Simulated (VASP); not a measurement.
# AgBr (Fm-3m) in VASP: further runs

Runs on AgBr. Level: PBE+D3(BJ). Tasks: single point, relaxation of cell and atoms.

Everything below comes from runs of VASP 6.6.1. Logs are shortened: lines on timing, memory, paths and dates and some standing lists are left out, and cuts for length are marked.

### Step 1. The structure

The structure is cubic, space group Fm-3m (No. 225). Conventional cell: a = 5.731 Å, b = 5.731 Å, c = 5.731 Å, α = 90.00°, β = 90.00°, γ = 90.00°. Around Ag (site symmetry m-3m) lie 6 Br at 2.87 Å. Br (site symmetry m-3m) has 6 Ag at 2.87 Å as nearest neighbours.

### Step 2. Single point, PBE+D3(BJ)

The input, INCAR:

```
PREC     = Accurate       # precision mode
ENCUT    = 520            # plane-wave cutoff, eV
EDIFF    = 1E-6           # SCF threshold, eV
ISMEAR   = 0              # smearing method
SIGMA    = 0.02           # smearing width, eV
LREAL    = F              # projectors in reciprocal space
LASPH    = T              # aspherical terms in the spheres
NELM     = 80             # most SCF steps
ALGO     = Normal         # electronic algorithm
ISIF     = 2              # what is computed and relaxed
LWAVE    = F              # write WAVECAR
LCHARG   = F              # write CHGCAR
GGA      = PE             # functional
IVDW     = 12             # dispersion correction
NBANDS   = 16             # bands
```

The input, KPOINTS:

```
Automatic mesh
0
Gamma
  8 8 8
```

The input, POSCAR:

```
AgBr
1.0
    0.0000000000      2.8653035217      2.8653035217
    2.8653035217      0.0000000000      2.8653035217
    2.8653035217      2.8653035217      0.0000000000
Ag Br
1 1
Direct
    0.0000000000      0.0000000000      0.0000000000
    0.5000000000      0.5000000000      0.5000000000
```

Potentials or basis: VASP PAW PBE potentials, release 64 (Ag, Br).

On the command line:

```sh
$ cat potpaw_PBE.64/Ag/POTCAR potpaw_PBE.64/Br/POTCAR > POTCAR
$ mpirun -np 1 vasp_std > vasp.out
```

OUTCAR:

```text
PREC = Accurate
   ENCUT = 520
   EDIFF = 1E-6
   ISMEAR = 0
   LREAL = F
   LASPH = T
   NELM = 80
   ISIF = 2
   GGA = PE
   IVDW = 12
 IVDW          = 12

 ion  position               nearest neighbor table
   1  0.000  0.000  0.000-   2 2.87   2 2.87   2 2.87   2 2.87   2 2.87   2 2.87
   2  0.500  0.500  0.500-   1 2.87   1 2.87   1 2.87   1 2.87   1 2.87   1 2.87

  LATTYP: Found a face centered cubic cell.
 ALAT       =     5.7306070434

  Lattice vectors:

 A1 = (   0.0000000000,   2.8653035217,   2.8653035217)
 A2 = (   2.8653035217,   0.0000000000,   2.8653035217)
 A3 = (   2.8653035217,   2.8653035217,   0.0000000000)

Analysis of symmetry for initial positions (statically):
=====================================================================
 Subroutine PRICEL returns:
 Original cell was already a primitive cell.

 Routine SETGRP: Setting up the symmetry group for a
 face centered cubic supercell.

 Subroutine GETGRP returns: Found 48 space group operations
 (whereof 48 operations were pure point group operations)
 out of a pool of 48 trial point group operations.

The static configuration has the point symmetry O_h .

Analysis of symmetry for dynamics (positions and initial velocities):
=====================================================================
 Subroutine PRICEL returns:
 Original cell was already a primitive cell.

 Routine SETGRP: Setting up the symmetry group for a
 face centered cubic supercell.

 Subroutine GETGRP returns: Found 48 space group operations
 (whereof 48 operations were pure point group operations)
 out of a pool of 48 trial point group operations.

The dynamic configuration has the point symmetry O_h .

 Subroutine INISYM returns: Found 48 space group operations
 (whereof 48 operations are pure point group operations),
 and found     1 'primitive' translations

----------------------------------------------------------------------------------------

                                     Primitive cell

  volume of cell :      47.0481

  direct lattice vectors                    reciprocal lattice vectors
     0.000000000  2.865303522  2.865303522    -0.174501583  0.174501583  0.174501583
     2.865303522  0.000000000  2.865303522     0.174501583 -0.174501583  0.174501583
     2.865303522  2.865303522  0.000000000     0.174501583  0.174501583 -0.174501583

  length of vectors
     4.052151101  4.052151101  4.052151101     0.302245608  0.302245608  0.302245608

[... 80 lines left out ...]
   EDIFF  = 0.1E-05   stopping-criterion for ELM
   LREAL  =      F    real-space projection
   EDIFFG = 0.1E-04   stopping-criterion for IOM
   NSW    =      0    number of steps for IOM
   IBRION =     -1    ionic relax: 0-MD 1-quasi-New 2-CG
   NFREE  =      0    steps in history (QN), initial steepest desc. (CG)
   ISIF   =      2    stress and relaxation
   ISYM   =      2    0-nonsym 1-usesym 2-fastsym
   POTIM  = 0.5000    time-step for ionic-motion
   TEBEG  =    0.0;   TEEND  =   0.0 temperature during run
   PSTRESS=    0.0 pullay stress
   NELECT =      18.0000    total number of electrons
   NUPDOWN=      -1.0000    fix difference up-down
   EMIN   =  10.00;   EMAX   =-10.00  energy-range for DOS
   EFERMI =   0.00;   METHOD = LEGACY
   ISMEAR =     0;   SIGMA  =   0.02  broadening in eV -4-tet -1-fermi 0-gaus
   EFERMI_NEDOS =   21; number of points for ismear=-14 and -15
   IALGO  =     38    algorithm
   IMIX   =      4    mixing-type and parameters
     AMIX     =   0.40;   BMIX     =  1.00
     AMIX_MAG =   1.60;   BMIX_MAG =  1.00
  volume/ion in A,a.u.               =      23.52       158.75
  Fermi-wavevector in a.u.,A,eV,Ry     =   1.188461  2.245866 19.217416  1.412440
  Thomas-Fermi vector in A             =   2.324590
   LORBIT       =      0    0 simple, 1 ext, 2 COOP (PROOUT), +10 PAW based schemes
   GGA     = PE    functional components
   LHFCALC =     F    Hartree Fock is set to
   AEXX    =    0.0000 exact exchange contribution
   IVDW    =    12    specifies the selected vdW correction
   LEPSILON=     F    determine dielectric tensor
   LRPA    =     F    only Hartree local field effects (RPA)
 non-spin polarized calculation
 Gauss-broadening in eV      SIGMA  =   0.02
  energy-cutoff  :      520.00
  volume of cell :       47.05
 maximum number of plane-waves:      1283
   NGX = 15   NGY = 15   NGZ = 15

 number of electron      18.0000001 magnetization

 Free energy of the ion-electron system (eV)
  ---------------------------------------------------
  ext. energy  EPLUGINS =         0.00000000
  ---------------------------------------------------
  free energy    TOTEN  =        -4.97955488 eV

  energy without entropy =       -4.97955488  energy(sigma->0) =       -4.97955488

 E-fermi :   3.8556     XC(G=0):  -9.8866

 val. band max:        3.6841877966   @ k =   0.5000   0.0000   0.0000
 cond. band min:       4.3546537373   @ k =   0.0000   0.0000   0.0000
 fundamental gap:      0.6704659407
 Fermi energy:         3.8556093640

 k-point     1 :       0.0000    0.0000    0.0000
  band No.  band energies     occupation
      1     -11.4313      2.00000
      2       0.8644      2.00000
      3       0.8644      2.00000
      4       0.8644      2.00000
      5       0.8646      2.00000
      6       0.8646      2.00000
[... 433 lines left out ...]
      3      -0.4369      2.00000
      4      -0.4051      2.00000
      5       1.1261      2.00000
      6       1.1823      2.00000
[... 8 lines left out ...]
     15      16.3043      0.00000
     16      18.0209      0.00000

 [... further k-points ...]

------------------------ aborting loop because EDIFF is reached ----------------------------------------

 Edisp (eV)   -0.73492

 E8    (eV) :    -0.3099

  FORCE on cell =-STRESS in cart. coord.  units (eV):
  Direction    XX          YY          ZZ          XY          YZ          ZX
  --------------------------------------------------------------------------------------
  -------------------------------------------------------------------------------------
  Total      -0.01500    -0.01500    -0.01500     0.00000     0.00000     0.00000
  in kB      -0.51076    -0.51076    -0.51076     0.00000     0.00000     0.00000
  external pressure =       -0.51 kB  Pullay stress =        0.00 kB

 VOLUME and BASIS-vectors are now :
 -----------------------------------------------------------------------------
  energy-cutoff  :      520.00
  volume of cell :       47.05
      direct lattice vectors                 reciprocal lattice vectors
     0.000000000  2.865303522  2.865303522    -0.174501583  0.174501583  0.174501583
     2.865303522  0.000000000  2.865303522     0.174501583 -0.174501583  0.174501583
     2.865303522  2.865303522  0.000000000     0.174501583  0.174501583 -0.174501583

 POSITION                                       TOTAL-FORCE (eV/Angst)
 -----------------------------------------------------------------------------------
      0.00000      0.00000      0.00000        -0.000000     -0.000000      0.000000
      2.86530      2.86530      2.86530         0.000000      0.000000     -0.000000
 -----------------------------------------------------------------------------------
    total drift:                               -0.000000      0.000000      0.000000

  FREE ENERGIE OF THE ION-ELECTRON SYSTEM (eV)
  ---------------------------------------------------
  free  energy   TOTEN  =        -5.7144718023 eV

  energy  without entropy=       -5.7144718023  energy(sigma->0) =       -5.71447180
```

OSZICAR:

```text
N       E                     dE             d eps       ncg     rms          rms(c)
DAV:   1     0.976298873535E+02    0.97630E+02   -0.84872E+03   952   0.999E+02
DAV:   2    -0.175243226578E+01   -0.99382E+02   -0.92703E+02  1144   0.219E+02
DAV:   3    -0.507892235566E+01   -0.33265E+01   -0.33196E+01  1104   0.408E+01
DAV:   4    -0.509580944168E+01   -0.16887E-01   -0.16886E-01  1208   0.321E+00
DAV:   5    -0.509596739571E+01   -0.15795E-03   -0.15795E-03  1104   0.300E-01    0.609E+00
DAV:   6    -0.498369449888E+01    0.11227E+00   -0.17833E-01  1104   0.601E+00    0.398E+00
DAV:   7    -0.497948074578E+01    0.42138E-02   -0.60193E-02  1072   0.163E+00    0.158E+00
DAV:   8    -0.497951116634E+01   -0.30421E-04   -0.39610E-03  1112   0.634E-01    0.252E-01
DAV:   9    -0.497952827558E+01   -0.17109E-04   -0.50490E-04  1120   0.231E-01    0.322E-02
DAV:  10    -0.497954834717E+01   -0.20072E-04   -0.32534E-05  1208   0.758E-02    0.187E-02
DAV:  11    -0.497955508433E+01   -0.67372E-05   -0.13202E-05  1040   0.291E-02    0.639E-03
DAV:  12    -0.497955487702E+01    0.20731E-06   -0.99750E-07   816   0.975E-03
   1 F= -.57144718E+01 E0= -.57144718E+01  d E =-.219549E-35
```

stdout:

```text
POSCAR found type information on POSCAR AgBr
 POSCAR found :  2 types and       2 ions
 scaLAPACK will be used
 LDA part: xc-table for (Slater+PW92), standard interpolation
 POSCAR, INCAR and KPOINTS ok, starting setup
 FFT: planning ... GRIDC
 FFT: planning ... GRID_SOFT
 FFT: planning ... GRID
 WAVECAR not read
 entering main loop
```

It took 12 s on 1 thread of Intel Xeon 6975P-C (Granite Rapids), shared host; peak memory 0.19 GiB.

Results:

| Item | Value |
| --- | --- |
| Free energy | -5.7145 eV |
| Pressure | -0.1 GPa |
| Band gap on the k mesh | 0.67 eV, indirect (least direct gap 2.62 eV) |
| Dispersion energy per atom | -0.367 eV |

Levels at points of the mesh, in eV from the valence-band top:
| k point | band 7 | band 8 | band 9 | band 10 | band 11 | band 12 |
| --- | --- | --- | --- | --- | --- | --- |
| (0.00, 0.00, 0.00) | -1.95 | -1.95 | -1.95 | 0.67 | 9.91 | 9.91 |
| (0.50, 0.00, 0.00) | -2.16 | 0.00 | 0.00 | 3.72 | 6.62 | 6.75 |
| (0.50, 0.50, 0.00) | -2.40 | -2.40 | -2.30 | 1.59 | 7.05 | 9.09 |

A k mesh can miss the band edges. Expect the measured gap to be larger: semilocal functionals such as PBE lack the derivative discontinuity.

[end of part 1 of 2]
